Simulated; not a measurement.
# Property card for FePt₃

These are results of DFT PBE, scalar-relativistic, plane waves, PAW, not measurements.

Cutoff 420 eV; k points 12×12×12 on the computed 4-atom cell (Γ-centred); Gaussian smearing, width 0.10 eV; collinear spin from starting moments 3.66 0.43 0.43 0.43 μB.

The structure is relaxed at this level of theory with its symmetry kept. Whether it is the stable form of this composition wasn't checked.

The structure is cubic, space group Pm-3m (No. 221). Conventional cell: a = 3.912 Å, b = 3.912 Å, c = 3.912 Å, α = 90.00°, β = 90.00°, γ = 90.00°. Around Fe (site symmetry m-3m) lie 12 Pt at 2.77 Å. Pt (site symmetry 4/mmm) has 4 Fe at 2.77 Å and 8 Pt at 2.77 Å as nearest neighbours.

```
Volume per atom                                                   : 101.0 bohr³
Formation energy from the elements' standard states (uncorrected) : -0.194 eV/atom
Kohn–Sham band gap                                                : none (metal)
Density of states at the Fermi level                              : 3.96 states/eV per cell
Löwdin character within 0.5 eV of the Fermi level                 : Pt 5d 48 %, Fe 3d 43 %
Bader charges (e)                                                 : Fe (1 in the cell) 0.91, Pt (3 in the cell) -0.30
Total moment                                                      : 4.43 μB per cell
Site moments (μB; atoms counted from 1 over the whole cell)       : Fe (atom 1) 3.32, Pt (atom 2) 0.39, Pt (atom 3) 0.39, Pt (atom 4) 0.39
```

Spin-orbit coupling is left out, which matters for the bands of heavy elements. Only parallel moments were tried here.

Only this magnetic start was tried.

Cost: 3 timed runs behind this took 4.2 to 62 s of wall time each, on one thread of Intel Xeon Platinum 8488C (Sapphire Rapids), where recorded. Launch command of the longest: `dft run input.yaml --threads 1 --pin off --max-ram 2560MiB --backend cpu --events-out ev --progress --plain --runs-dir out`. Some hosts were shared, and the program was a development build.
